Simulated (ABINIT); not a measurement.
Input of an ABINIT 10.8.3 (patched build) run:

The input run.abi:

```
# Datasets
ndtset 2

# Pseudopotentials
pp_dirpath "./"
pseudos "Se.GGA_PBE-dft.xml, Ti.GGA_PBE-dft.xml"

# Structure
acell 3*1.0
rprim
     6.7255352775     0.0000000000     0.0000000000
    -3.3627676388     5.8244844045     0.0000000000
     0.0000000000     0.0000000000    11.7540964952
ntypat 2
znucl 34 22
natom 4
typat 1 1 2 2
xred
            2/3            1/3            3/4
            1/3            2/3            1/4
            0.0            0.0            1/2
            0.0            0.0            0.0

# Plane-wave basis
ecut 419.055348 eV
pawecutdg 30.8
pawxcdev 0
pawovlp 30

# k points
ngkpt 8 8 4
nshiftk 1
shiftk 0.0 0.0 0.5

# Exchange and correlation
ixc -116133

# Bands and occupations
nband 38
occopt 3
tsmear 0.05 eV

# SCF cycle
nstep 80

# Output
prteig 0
prtebands 0
prtwf 0
prtden 0
prtpot 0

# Dataset 1: ground state
kptopt1 1
tolvrs1 1.0e-11
prtwf1 1
tolwfr1 1.0e-14
nbdbuf1 4
nline1 6

# Dataset 2: response at q = 0 to atomic displacements
rfphon2 1
rfatpol2 1 4
rfdir2 1 1 1
getwfk2 1
kptopt2 2
nqpt2 1
qpt2 0.0 0.0 0.0
tolvrs2 1.0e-8
```

Contents of mrgddb.in:

```
merged_DDB
TiSe
2
runo_DS1_DDB
runo_DS2_DDB
```

anaddb.abi

```
ddb_filepath "merged_DDB"
output_file "anaddb.abo"
outdata_prefix "ana"
asr 2
chneut 0
dipdip 0
dieflag 0
enunit 0
eivec 0
nph1l 1
qph1l 0.0 0.0 0.0 1.0
```

Potentials or basis: unnamed-code PAW PBE default generated set, frozen core.

Command:

```bash
$ mpirun --bind-to none -np 4 abinit run.abi > log 2>&1
$ mrgddb < mrgddb.in > mrgddb.log 2>&1
$ anaddb anaddb.abi > anaddb.log 2>&1
```

Estimate the highest phonon frequency at Γ, LO-TO splitting left out.

282 cm⁻¹.

Estimate the pressure.

-0.6 GPa.

Stress tensor (GPa, compression positive):
```
-3.60  0.00  0.00
 0.00 -3.60  0.00
 0.00  0.00  5.53
```

Caveat: the PAW data sets were made with another functional, which shifts forces and pressure a little; the atomic spheres overlap.

The PBEsol phonon run behind this took 9.5 min of wall time on 4 MPI ranks of Arm Neoverse V1. The host was shared with other jobs, which can slow a run.
